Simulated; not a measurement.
A crystal relaxed with r2SCAN+rVV10 has space group P3_221 (No. 154) and a = 4.563 Å, c = 10.292 Å.

```tsv
atom	site	x	y	z
Hg	3a	0.6680	0.6680	0.0000
Xx	3b	0.5291	0.5291	0.5000
```

With r2SCAN the valence top lies at A and the conduction bottom at Γ, 0.75 eV higher; the smallest vertical gap, at Γ–A (0.10 of the way from Γ), is 0.94 eV. With HSE06 the valence top lies at A and the conduction bottom at Γ, 1.02 eV higher; the smallest vertical gap, at Γ–A (0.10 of the way from Γ), is 1.24 eV. Meshes: r2SCAN 6×6×4, HSE06 6×6×2.

Q: Which element is Xx?
A. O
B. Te
C. Se
D. S

A: B. Xx is Te: HgTe (P3_221) from a database structure. Hg has 4 Te at 2.72–3.21 Å; Te has 4 Hg at 2.72–3.21 Å.

(Simulation; spin polarisation is off.)

Spin-orbit coupling is left out; in compounds of Pb, Bi, Tl or Hg it can lower a gap by up to about 1 eV, split its edges or invert the bands.

The meshes of the hybrids are coarse, so their gaps aren't converged to the digits shown.

Timing: 7 timed runs behind this (inputs of 6 atoms) took 9.7 to 97 s of wall time each (median 27 s), on 2 threads of AMD EPYC 7R13 (Zen 3), plus one NVIDIA H100 GPU for 2 of the runs. The hosts were shared with other jobs. The program was a development build.
